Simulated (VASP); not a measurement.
Runs of VASP 6.6.1 on ZrO2. Symmetry: P4_2/nmc, No. 137, tetragonal system. Conventional cell: a = 3.596 Å, b = 3.596 Å, c = 5.177 Å, α = 90.00°, β = 90.00°, γ = 90.00°. Zr (site symmetry -4m2) is surrounded by 8 O at 2.08 to 2.37 Å. O (site symmetry 2mm) is surrounded by 4 Zr at 2.08 to 2.37 Å. 

```csv
task,potentials or basis,cell,cutoff (eV),smearing,gap on the mesh (eV),pressure (GPa),relaxed volume (Å³/atom),largest force (eV/Å)
relaxation of cell and atoms,"VASP PAW PBE potentials, release 64 (Zr_sv, O)",relaxed,600,fermi-dirac 0.05 eV,4.02,0.0,11.52,0.02
relaxation of cell and atoms,"VASP PAW PBE potentials, release 64 (Zr_sv_GW, O_GW)",relaxed,680,fermi-dirac 0.05 eV,4.04,-0.1,11.52,-
single point,"VASP PAW PBE potentials, release 64 (Zr_sv, O)",as given,520,gaussian 0.015 eV,4.01,5.6,-,0.02
band structure,"VASP PAW PBE potentials, release 64 (Zr_sv_GW, O_GW)",as given,600,fermi-dirac 0.05 eV,4.02,-,-,-
band structure,"VASP PAW PBE potentials, release 64 (Zr_sv_GW, O_GW)",as given,550,fermi-dirac 0.05 eV,4.02,-,-,-
relaxation of cell and atoms,"VASP PAW PBE potentials, release 64 (Zr_sv, O)",relaxed,580,fermi-dirac 0.05 eV,4.02,0.0,(a),-
band structure,"VASP PAW PBE potentials, release 64 (Zr_sv, O)",as given,520,fermi-dirac 0.05 eV,4.01,5.6,-,0.02
band structure,"VASP PAW PBE potentials, release 64 (Zr_sv, O)",as given,500,fermi-dirac 0.05 eV,4.01,-,-,-
```

Alike in all rows: level PBE; no spin polarisation; k mesh 7 × 7 × 5.

Q: Fill in the values left out.

A: (a) 11.53.

Caveats: an odd mesh through Γ misses points on the zone boundary, where band edges often lie (some runs).

A k mesh can miss the band edges, and the runs leave out spin-orbit coupling on Zr.

Wall times with 6 atoms in the input: PBE single point, 54 s; PBE band structure (4 runs), 1.8 to 6.9 min each; PBE cell relaxation (3 runs), 3.2 to 11 min each. They ran on one MPI rank of Intel Xeon 6975P-C (Granite Rapids). Launch command: `mpirun -np 1 vasp_std > vasp.out`. This isn't a like-for-like benchmark. The hosts were shared with other jobs, which can slow a run.
